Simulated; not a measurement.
**How much do the gradients of Ag₃AuS₂ depend on the method?**

Cell: a COD entry whose atoms were relaxed with PBE, the cell held.

```
Ag S Au
1.0
     9.72000    0.00000    0.00000
     0.00000    9.72000    0.00000
     0.00000    0.00000    9.72000
Ag S Au
24 16 8
Direct
  0.38324 0.00074 0.25116
  0.24926 0.13324 0.50116
  0.11676 0.99926 0.75116
  0.25074 0.86676 0.00116
  0.88324 0.49926 0.74884
  0.74926 0.36676 0.49884
  0.61676 0.50074 0.24884
  0.75074 0.63324 0.99884
  0.25116 0.38324 0.00074
  0.50116 0.24926 0.13324
  0.75116 0.11676 0.99926
  0.00116 0.25074 0.86676
  0.74884 0.88324 0.49926
  0.49884 0.74926 0.36676
  0.24884 0.61676 0.50074
  0.99884 0.75074 0.63324
  0.86676 0.00116 0.25074
  0.00074 0.25116 0.38324
  0.13324 0.50116 0.24926
  0.99926 0.75116 0.11676
  0.36676 0.49884 0.74926
  0.50074 0.24884 0.61676
  0.63324 0.99884 0.75074
  0.49926 0.74884 0.88324
  0.26721 0.26721 0.26721
  0.98279 0.01721 0.51721
  0.23279 0.73279 0.76721
  0.51721 0.98279 0.01721
  0.76721 0.23279 0.73279
  0.48279 0.48279 0.48279
  0.73279 0.76721 0.23279
  0.01721 0.51721 0.98279
  0.98599 0.98599 0.98599
  0.26401 0.73599 0.23599
  0.51401 0.01401 0.48599
  0.23599 0.26401 0.73599
  0.48599 0.51401 0.01401
  0.76401 0.76401 0.76401
  0.01401 0.48599 0.51401
  0.73599 0.23599 0.26401
  0.12665 0.12665 0.12665
  0.12335 0.87665 0.37665
  0.37335 0.87335 0.62665
  0.37665 0.12335 0.87665
  0.62665 0.37335 0.87335
  0.62335 0.62335 0.62335
  0.87335 0.62665 0.37335
  0.87665 0.37665 0.12335
```

Atoms are numbered from 1 in the order listed; like atoms form one site, named after its first atom.

First run. Computed with an electronic-structure code: DFT, PBE, plane waves and PAW, scalar-relativistic, 420 eV cutoff, Γ-centred 4×4×4 k-points, Fermi–Dirac smearing 0.05 eV.

| site | atom | V_zz (10²¹ V/m²) | η |
| --- | --- | --- | --- |
| Ag | 1 | -3.88 | 0.21 |
| S25 | 25 | 1.89 | 0.00 |
| S33 | 33 | 1.77 | 0.00 |
| Au | 41 | -33.6 | 0.00 |

Second run. The same atoms and settings, except that the functional is r2SCAN and the cutoff is 500 eV.

Task: Given the first result, estimate the second.

Result: 

| site | atom | V_zz | η | change of V_zz |
| --- | --- | --- | --- | --- |
| Ag | 1 | -4.72 | 0.20 | -0.84 |
| S25 | 25 | 2.85 | 0.00 | +0.96 |
| S33 | 33 | 2.74 | 0.00 | +0.97 |
| Au | 41 | -42.0 | 0.00 | -8.45 |

The largest change of V_zz is on Au, from -33.6 to -42.0. In per cent, |V_zz| changes by +22 on Ag, +51 to +55 on S, +25 on Au (all sites that start above 0.5).

Spin–orbit coupling is left out, which by the program's warning shifts gradients at and beside heavy atoms such as Au by some per cent, and by up to a factor of two.
For the first run: With a gap of 0.23 eV under a smearing of 0.05 eV the band edges are partly filled, so small gradients can hang on the smearing and the k-mesh.
For the second run: With these PAW files V_zz is typically within 2 to 3 % of all-electron values, but misses above 10 % occur on Au.

Run times: of two timed runs behind this (inputs of 48 atoms), the shorter took 6 min of wall time and the longer 16 min, on 4 threads of Intel Xeon at 2.7 GHz. Launch command: `dft run input.yaml --threads 4 --pin off --max-ram 8192MiB --backend cpu --events-out ev --progress --plain --runs-dir out`. The hosts were shared, so the times are rough. The program was a development build.
